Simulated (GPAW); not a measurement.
# MgSe (F-43m) in GPAW: single point with LDA

Aim: the single point of MgSe with LDA.

Program: GPAW 26.7.0. These are calculated values, not measurements. Logs are shortened: lines on timing, memory, paths and dates and some standing lists are left out, and cuts for length are marked. The log counts tension as positive stress, the text compression.

### Step 1. The structure

The structure is cubic, space group F-43m (No. 216). The conventional cell has a = 5.938 Å, b = 5.938 Å, c = 5.938 Å, α = 90.00°, β = 90.00°, γ = 90.00°. Around Se (site symmetry -43m) lie 4 Mg at 2.57 Å. Around Mg (site symmetry -43m) lie 4 Se at 2.57 Å.

The cell comes from a database or a generator and needn't be the stable form of this composition.

### Step 2. Single point, LDA

Input file run.py:

```python
from ase.dft.bandgap import bandgap
from ase.io import read, write
from ase.units import GPa
from gpaw import GPAW, PW

atoms = read('POSCAR')

calc = GPAW(mode=PW(600),
            xc='LDA',
            kpts={'size': (6, 6, 6), 'gamma': True},
            occupations={'name': 'fermi-dirac', 'width': 0.05},
            nbands=16,
            maxiter=120,
            txt='gpaw.txt')
atoms.calc = calc
energy = atoms.get_potential_energy()
forces = atoms.get_forces()
stress = atoms.get_stress()
calc.write('gs.gpw')
write('result.traj', atoms)
print(f'Energy: {energy:.6f} eV')
print('Forces (eV/A):')
print(forces.round(4))
print('Stress (GPa):', (stress / GPa).round(3))
print('Fermi level:', round(calc.get_fermi_level(), 4), 'eV')
print(f'Gap: {bandgap(calc)[0]:.4f} eV, direct: {bandgap(calc, direct=True)[0]:.4f} eV')
```

Input file POSCAR:

```
MgSe
1.0
    0.0000000000      2.9689276942      2.9689276942
    2.9689276942      0.0000000000      2.9689276942
    2.9689276942      2.9689276942      0.0000000000
Se Mg
1 1
Direct
    0.7500000000      0.7500000000      0.7500000000
    0.0000000000      0.0000000000      0.0000000000
```

Potentials or basis: the program's PAW data sets (release 1.2.1) made for this functional, pw.

On the command line:

```console
$ OMP_NUM_THREADS=1 python run.py
```

gpaw.txt:

```text
__  _  _
 | _ |_)|_||  |
 |__||  | ||/\| - 26.7.0

Input parameters:
  mode=PW(ecut=600.0),
  kpts=MonkhorstPack(size=(6, 6, 6), gamma=True),
  maxiter=120,
  nbands=16,
  occupations=Occupations(name='fermi-dirac', width=0.05),
  xc=XC(name='LDA')

Diagonalizing LCAO Hamiltonian
Converting LCAO to pw mode

                     Se

       Mg

Atoms  # Å, Bohr magnetons
|   | symbol |        x |        y |        z |    initial magnetic moments |
|---|--------|----------|----------|----------|-----------------------------|
| 0 |     Se | 4.453392 | 4.453392 | 4.453392 | ( 0.0000,  0.0000,  0.0000) |
| 1 |     Mg | 0.000000 | 0.000000 | 0.000000 | ( 0.0000,  0.0000,  0.0000) |

Unit cell  # Å
| periodic |        x |        y |        z |  lengths |    angles |
|----------|----------|----------|----------|----------|-----------|
|      yes | 0.000000 | 2.968928 | 2.968928 | 4.198698 | 60.000000 |
|      yes | 2.968928 | 0.000000 | 2.968928 | 4.198698 | 60.000000 |
|      yes | 2.968928 | 2.968928 | 0.000000 | 4.198698 | 60.000000 |

Number of symmetries: 24
Symmetry operations  # r_c * U_cc + t_c -> r_c
|    | kind |            matrix            |
|----|------|------------------------------|
|  0 |  E   |  1, 0, 0,  0, 1, 0,  0, 0, 1 |
|  1 |  σ   |  1, 0, 0,  0, 0, 1,  0, 1, 0 |
|  2 |  σ   |  1, 0,-1,  0, 1,-1,  0, 0,-1 |
|  3 |  C3  |  1, 0,-1,  0, 0,-1,  0, 1,-1 |
|  4 |  C3  |  1,-1, 0,  0,-1, 1,  0,-1, 0 |
|  5 |  σ   |  1,-1, 0,  0,-1, 0,  0,-1, 1 |
|  6 |  σ   |  0, 1, 0,  1, 0, 0,  0, 0, 1 |
|  7 |  C3  |  0, 1, 0,  0, 0, 1,  1, 0, 0 |
|  8 |  C2  |  0, 1,-1,  1, 0,-1,  0, 0,-1 |
|  9 |  S4  |  0, 1,-1,  0, 0,-1,  1, 0,-1 |
| 10 |  C3  |  0, 0, 1,  1, 0, 0,  0, 1, 0 |
| 11 |  σ   |  0, 0, 1,  0, 1, 0,  1, 0, 0 |
| 12 |  S4  |  0, 0,-1,  1, 0,-1,  0, 1,-1 |
| 13 |  C3  |  0, 0,-1,  0, 1,-1,  1, 0,-1 |
| 14 |  S4  |  0,-1, 1,  1,-1, 0,  0,-1, 0 |
| 15 |  C2  |  0,-1, 1,  0,-1, 0,  1,-1, 0 |
| 16 |  C3  |  0,-1, 0,  1,-1, 0,  0,-1, 1 |
| 17 |  S4  |  0,-1, 0,  0,-1, 1,  1,-1, 0 |
| 18 |  S4  | -1, 1, 0, -1, 0, 1, -1, 0, 0 |
| 19 |  C3  | -1, 1, 0, -1, 0, 0, -1, 0, 1 |
| 20 |  C3  | -1, 0, 1, -1, 1, 0, -1, 0, 0 |
| 21 |  S4  | -1, 0, 1, -1, 0, 0, -1, 1, 0 |
| 22 |  σ   | -1, 0, 0, -1, 1, 0, -1, 0, 1 |
| 23 |  C2  | -1, 0, 0, -1, 0, 1, -1, 1, 0 |

BZ-sampling:
  Number of BZ points: 216
  Number of IBZ points: 16

  Monkhorst-Pack size: [6, 6, 6]
  Monkhorst-Pack shift: [0.08333333333333333, 0.08333333333333333, 0.08333333333333333]

K-points  # in reciprocal-cell coordinates
|     |                                coordinates |     weight |
|-----|--------------------------------------------|------------|
|   0 | (  0.00000000,   0.00000000,   0.00000000) | 0.00462963 |
|   1 | (  0.16666667,   0.16666667,   0.00000000) | 0.02777778 |
|   2 | (  0.16666667,   0.16666667,   0.16666667) | 0.03703704 |
|   3 | (  0.33333333,   0.16666667,   0.16666667) | 0.05555556 |
|   4 | (  0.33333333,   0.33333333,  -0.33333333) | 0.05555556 |
|   5 | (  0.33333333,   0.33333333,   0.00000000) | 0.02777778 |
|   6 | (  0.33333333,   0.33333333,   0.16666667) | 0.11111111 |
|   7 | (  0.33333333,   0.33333333,   0.33333333) | 0.03703704 |
|   8 | (  0.50000000,   0.33333333,  -0.33333333) | 0.11111111 |
|   9 | (  0.50000000,   0.33333333,  -0.16666667) | 0.05555556 |
| ... |                                            |            |
|  15 | (  0.50000000,   0.50000000,   0.50000000) | 0.01851852 |

Plane wave coefficients: 1807
Cutoff: 600.0 eV

Spin-components: 1 (collinear spins)
Bands:           16
Projectors:      10
Spin-degeneracy: 2
Datatype:        complex128

Parallelization:
  kpt:    1
  domain: 1
  band:   1

Density:
  Valence electrons: 16.0
  Components: 1
  Grid points: [24 24 24]
  Charge: 0.0  # |e|

Potential:
  Grid points: [24 24 24]

species:
  Se:
    name:    Selenium
    Z:       34.0
    valence: 6
    core:    28
    charge:  0.0  # [|e|]
    compensation charges:
      type: gauss
      rc: 0.27  # [Å]
      lmax: 2
    cutoffs:
      filter: 1.77  # [Å]
      core: 2.67  # [Å]
    projectors
    | kind |    occ | energy [eV] | rcut [Å] |
    |------|--------|-------------|----------|
    |   4s |  2.000 |     -17.472 |    0.847 |
    |   4p |  4.000 |      -6.656 |    1.005 |
    |    s |        |       9.739 |    0.847 |
    |    p |        |      20.555 |    1.005 |
    |    d |        |       0.000 |    0.847 |

    Using partial waves for Se as LCAO basis

  Mg:
    name:    Magnesium
    Z:       12.0
    valence: 10
    core:    2
    charge:  0.0  # [|e|]
    compensation charges:
      type: gauss
      rc: 0.33  # [Å]
      lmax: 2
    cutoffs:
      filter: 1.86  # [Å]
      core: 0.54  # [Å]
    projectors
    | kind |    occ | energy [eV] | rcut [Å] |
    |------|--------|-------------|----------|
    |   2s |  2.000 |     -79.291 |    1.090 |
    |   3s |  2.000 |      -4.782 |    1.090 |
    |   2p |  6.000 |     -46.725 |    1.085 |
    |   3p |  0.000 |      -1.374 |    1.085 |
    |    d |        |       0.000 |    1.037 |

    Using partial waves for Mg as LCAO basis

Reference energy: -71444.403657  # eV

eigensolver:
  PPCG
  Converge bands: occupied
  niter=2

density mixing:
  MSR1-Mixer
  Pratt-step length: 0.05
  Maximum mixing coefficient: 0.75
  Old densities: 10
  SVD Regularization: 0.005
  Good broyden scale: 1.0
  Trust region scale: 1.0
  Backstep threshold: 4.0
  History deletion threshold: 6.0
  Fourier metric: weight=20.0, sigma=0.015

occupation numbers:
  Fermi-Dirac:
    width: 0.0500  # eV

poisson solver:
  ecut: 4800.0  # eV

xc functional:
  name: None

convergence criteria:
- Maximum [total energy] change in last 3 cyles: 0.0005 eV / valence electron
- Maximum integral of absolute [dens]ity change: 0.0001 electrons / valence electron
- Maximum integral of absolute [eigenst]ate change: 4e-08 eV^2 / valence electron
maximum number of iterations: 120

SCF iterations
|iter     | |      energy | eigst |  dens |
|---------|-|-------------|-------|-------|
|iter:   1| |   -8.849790 | -0.05 |       |
|iter:   2| |   -8.787960 | -2.16 | -1.12 |
|iter:   3| |   -8.527744 | -1.91 | -1.15 |
|iter:   4| |   -8.526972 | -3.43 | -1.80 |
|iter:   5| |   -8.526976c| -4.24 | -2.26 |
|iter:   6| |   -8.526980c| -5.77 | -3.40 |
|iter:   7| |   -8.526981c| -6.84 | -3.83 |
|iter:   8| |   -8.526981c| -7.68c| -4.86c|

Converged in 8 steps
Energy contributions relative to reference atoms: (reference = -71444.403657)

Energy contributions:
  Kinetic:           9.356259
  Coulomb:          -8.513960
  Zero:             -0.076230
  External:          0.000000
  Xc:               -9.293050
  Entropy:          -0.000000
  Spinorbit:         0.000000
  ----------------------------
  Free energy:      -8.526981
  Extrapolated:     -8.526981

dipole moment: (-5.387985, -5.387985, -5.387985)  # |e|*Ang

Fermi level: 2.782
Eigenvalues  # (at kpt = [0.000, 0.000, 0.000])
| band index |      eig [eV] | occ [0-2] |
|------------|---------------|-----------|
|          0 |       -71.988 |     2.000 |
|          1 |       -39.436 |     2.000 |
|          2 |       -39.436 |     2.000 |
|          3 |       -39.436 |     2.000 |
|          4 |        -9.890 |     2.000 |
|          5 |         1.787 |     2.000 |
[... 8 lines left out ...]
|         14 |        13.242 |     0.000 |
|         15 |        14.172 |     0.000 |

Gap: 2.410 eV
Transition (v -> c):
  (s=0, k=0, n=7, [0.00, 0.00, 0.00]) -> (s=0, k=0, n=8, [0.00, 0.00, 0.00])
No difference between direct/indirect transitions

Forces  # eV/Ang
|       x |        y |        z |
|---------|----------|----------|
| 0.00000 | -0.00000 | -0.00000 |  # Se   0
| 0.00000 | -0.00000 | -0.00000 |  # Mg   1

Stress tensor  # eV/Ang^3
|         x |         y |         z |
|-----------|-----------|-----------|
|  0.009926 | -0.000000 | -0.000000 |
| -0.000000 |  0.009926 | -0.000000 |
| -0.000000 | -0.000000 |  0.009926 |

# Writing to gs.gpw (mode='')
```

It took 7.8 s on 1 thread of Arm Neoverse V1, shared host; peak memory 0.14 GiB.

Results:

```
Free energy            : -8.5270 eV
Pressure               : -1.6 GPa
Band gap on the k mesh : 2.41 eV, direct
```

Caveat: the cutoff is short for stress and forces, so pressures can be off by a GPa or more. A hybrid or GW would open this gap; LDA tends to underestimate it.
